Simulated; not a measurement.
# ZrSeS: energy above lowest point as volume scale varies

All results are calculated. Free energy against uniform scaling of the volume at fixed shape and fractions; periodic cell, basis, potentials, k mesh and filling as listed.

The cell before it is scaled or strained (space group P3m1, No. 156):
```
ZrSeS
1.0
      3.7500     0.0000     0.0000
     -1.8750     3.2476     0.0000
      0.0000     0.0000     6.2348
Zr Se S
1 1 1
Direct
  0.66667 0.33333 0.01251
  0.33333 0.66667 0.75338
  0.00000 0.00000 0.23411
```

Settings of every row: functional LDA; dispersion none; potentials PAW; wave cutoff 510 eV; density cutoff 2040 eV; k mesh 5x5x3; k shift 0x0x0; occupations fixed; smearing width 0 eV; spin none.

Limits: a layered crystal: even scaling strains the bonds within the layers, so this curve is stiffer than the crystal under pressure; the cell comes from a prototype or a list of computed structures and needn't be the stable phase.

```csv
row,volume scale,V (Å³/atom),energy above lowest point (meV/atom)
1,0.94,23.792,0
2,0.96,24.298,0
3,0.98,24.804,?
4,1,25.31,16.7
5,1.02,25.816,32.2
6,1.04,26.323,52
7,1.06,26.829,75.5
```

Question: what energy above lowest point should row 3 give?

Worked fit of energy above lowest point. Take u = (V_r/V)^(2/3) − 1 with V_r = 25.563 Å³ an atom, which is twice the finite (Eulerian) strain; such expansions in the strain, on which the Birch-Murnaghan equation of state is built, carry the rest volume and the bulk modulus. The shown rows have u = 0.04903, 0.03441, 0.00665, -0.00654, -0.01934, -0.03171. Least squares give energy above lowest point = 23.9 − 1179.7 × u + 14116 × u² meV/atom; a straight line predicts inner rows, each left out in turn, worse (root mean square 8.9 against 0.029 meV/atom). All shown rows lie on it to the printed digit. Its lowest point lies at u = 0.0418, or V = 24.04 Å³ an atom, and the curvature there gives the bulk modulus at fixed shape and fractions, B = (4/9)(1 + u)² E″(u)/V = 90.8 GPa. Letting shape and atoms relax would as a rule lower it, by much in layered, chain or molecular crystals. The withheld row has u = 0.0203, so the fit gives 23.9 − 1179.7 × (0.0203) + 14116 × (0.0203)² = 5.8 meV/atom.

The calculation gave 5.7 meV/atom. The fit lies 0.1 meV/atom (0.13 % of the column's range) above it, one unit of the last digit.

Run times: 7 timed runs behind this (inputs of 3 atoms) took 1.4 to 1.7 s of wall time each (median 1.5 s), on one thread of Arm Neoverse V2. The hosts were shared with other jobs. The program was a development build.
